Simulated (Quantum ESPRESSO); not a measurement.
Set up this calculation in Quantum ESPRESSO 7.5, as the native input.

- Task: band structure
- Functional: PBE
- Potentials or basis: PseudoDojo 0.4.1 SR PBE standard
- Cutoff: 1143 eV
- Density cutoff: 4572 eV
- k mesh: 8 × 8 × 8
- Occupations: fermi-dirac, width 0.05 eV
- Spin: no spin polarisation
- Mixing beta: 0.5
- Most SCF iterations: 120
- SCF threshold: 4e-10 Ry

BaO:

```xyz
2
Lattice="0.0000 2.7500 2.7500 2.7500 0.0000 2.7500 2.7500 2.7500 0.0000" Properties=species:S:1:pos:R:3 pbc="T T T"
Ba    0.0000    0.0000    0.0000
O     2.7500    2.7500    2.7500
```

These files were run (other wordings do the same):

pw.in

```
&CONTROL
  calculation = 'scf'
  prefix = 'pwscf'
  outdir = './tmp'
  pseudo_dir = './pseudo'
  tprnfor = .true.
  tstress = .true.
  disk_io = 'low'
/
&SYSTEM
  ibrav = 0
  A = 3.8890873
  nat = 2
  ntyp = 2
  ecutwfc = 84
  nbnd = 14
  occupations = 'smearing'
  smearing = 'fd'
  degauss = 0.00367493
/
&ELECTRONS
  conv_thr = 4d-10
  electron_maxstep = 120
  mixing_beta = 0.5
/
ATOMIC_SPECIES
Ba   137.3270 Ba.upf
O     15.9990 O.upf
CELL_PARAMETERS alat
   0.0000000000    0.7071067806    0.7071067806
   0.7071067806    0.0000000000    0.7071067806
   0.7071067806    0.7071067806    0.0000000000
ATOMIC_POSITIONS alat
Ba     0.0000000000    0.0000000000    0.0000000000
O      0.7071067806    0.7071067806    0.7071067806
K_POINTS automatic
8 8 8 0 0 0
```

bands.in

```
&CONTROL
  calculation = 'bands'
  prefix = 'pwscf'
  outdir = './tmp'
  pseudo_dir = './pseudo'
  disk_io = 'low'
  verbosity = 'high'
/
&SYSTEM
  ibrav = 0
  A = 3.8890873
  nat = 2
  ntyp = 2
  ecutwfc = 84
  nbnd = 14
  occupations = 'smearing'
  smearing = 'fd'
  degauss = 0.00367493
/
&ELECTRONS
  conv_thr = 1d-08
  electron_maxstep = 120
  mixing_beta = 0.5
  diago_full_acc = .true.
/
ATOMIC_SPECIES
Ba   137.3270 Ba.upf
O     15.9990 O.upf
CELL_PARAMETERS alat
   0.0000000000    0.7071067806    0.7071067806
   0.7071067806    0.0000000000    0.7071067806
   0.7071067806    0.7071067806    0.0000000000
ATOMIC_POSITIONS alat
Ba     0.0000000000    0.0000000000    0.0000000000
O      0.7071067806    0.7071067806    0.7071067806
K_POINTS crystal
60
 0.0000000000  0.0000000000  0.0000000000 1
 0.0625000000  0.0000000000  0.0625000000 1
 0.1250000000  0.0000000000  0.1250000000 1
 0.1875000000  0.0000000000  0.1875000000 1
 0.2500000000  0.0000000000  0.2500000000 1
 0.3125000000  0.0000000000  0.3125000000 1
 0.3750000000  0.0000000000  0.3750000000 1
 0.4375000000  0.0000000000  0.4375000000 1
 0.5000000000  0.0000000000  0.5000000000 1
 0.5000000000  0.0625000000  0.5625000000 1
 0.5000000000  0.1250000000  0.6250000000 1
 0.5000000000  0.1875000000  0.6875000000 1
 0.5000000000  0.2500000000  0.7500000000 1
 0.4375000000  0.3125000000  0.7500000000 1
 0.3750000000  0.3750000000  0.7500000000 1
 0.3375000000  0.3375000000  0.6750000000 1
 0.3000000000  0.3000000000  0.6000000000 1
 0.2625000000  0.2625000000  0.5250000000 1
 0.2250000000  0.2250000000  0.4500000000 1
 0.1875000000  0.1875000000  0.3750000000 1
 0.1500000000  0.1500000000  0.3000000000 1
 0.1125000000  0.1125000000  0.2250000000 1
 0.0750000000  0.0750000000  0.1500000000 1
 0.0375000000  0.0375000000  0.0750000000 1
 0.0000000000  0.0000000000  0.0000000000 1
 0.0625000000  0.0625000000  0.0625000000 1
 0.1250000000  0.1250000000  0.1250000000 1
 0.1875000000  0.1875000000  0.1875000000 1
 0.2500000000  0.2500000000  0.2500000000 1
 0.3125000000  0.3125000000  0.3125000000 1
 0.3750000000  0.3750000000  0.3750000000 1
 0.4375000000  0.4375000000  0.4375000000 1
 0.5000000000  0.5000000000  0.5000000000 1
 0.5250000000  0.4500000000  0.5250000000 1
 0.5500000000  0.4000000000  0.5500000000 1
 0.5750000000  0.3500000000  0.5750000000 1
 0.6000000000  0.3000000000  0.6000000000 1
 0.6250000000  0.2500000000  0.6250000000 1
 0.5833333333  0.2500000000  0.6666666667 1
 0.5416666667  0.2500000000  0.7083333333 1
 0.5000000000  0.2500000000  0.7500000000 1
 0.5000000000  0.2857142857  0.7142857143 1
 0.5000000000  0.3214285714  0.6785714286 1
 0.5000000000  0.3571428571  0.6428571429 1
 0.5000000000  0.3928571429  0.6071428571 1
 0.5000000000  0.4285714286  0.5714285714 1
 0.5000000000  0.4642857143  0.5357142857 1
 0.5000000000  0.5000000000  0.5000000000 1
 0.4821428571  0.4821428571  0.5357142857 1
 0.4642857143  0.4642857143  0.5714285714 1
 0.4464285714  0.4464285714  0.6071428571 1
 0.4285714286  0.4285714286  0.6428571429 1
 0.4107142857  0.4107142857  0.6785714286 1
 0.3928571429  0.3928571429  0.7142857143 1
 0.3750000000  0.3750000000  0.7500000000 1
 0.6250000000  0.2500000000  0.6250000000 1
 0.5937500000  0.1875000000  0.5937500000 1
 0.5625000000  0.1250000000  0.5625000000 1
 0.5312500000  0.0625000000  0.5312500000 1
 0.5000000000  0.0000000000  0.5000000000 1
```

Potentials or basis: PseudoDojo 0.4.1 SR PBE standard.

The run is started by

```sh
$ OMP_NUM_THREADS=1 pw.x -in pw.in > pw.out
$ OMP_NUM_THREADS=1 pw.x -in bands.in > bands.out
```

It gave:

```
Pressure                : 3.8 GPa
Band gap on the k mesh  : 1.94 eV, direct
Band gap along the path : 1.94 eV, direct
```

Caveat: this release of the barium file is off; spin-orbit coupling is left out, which moves the levels of the heavy elements.

Run time: 64 s on 1 thread of Arm Neoverse V1 (shared host), peak memory 0.09 GiB.
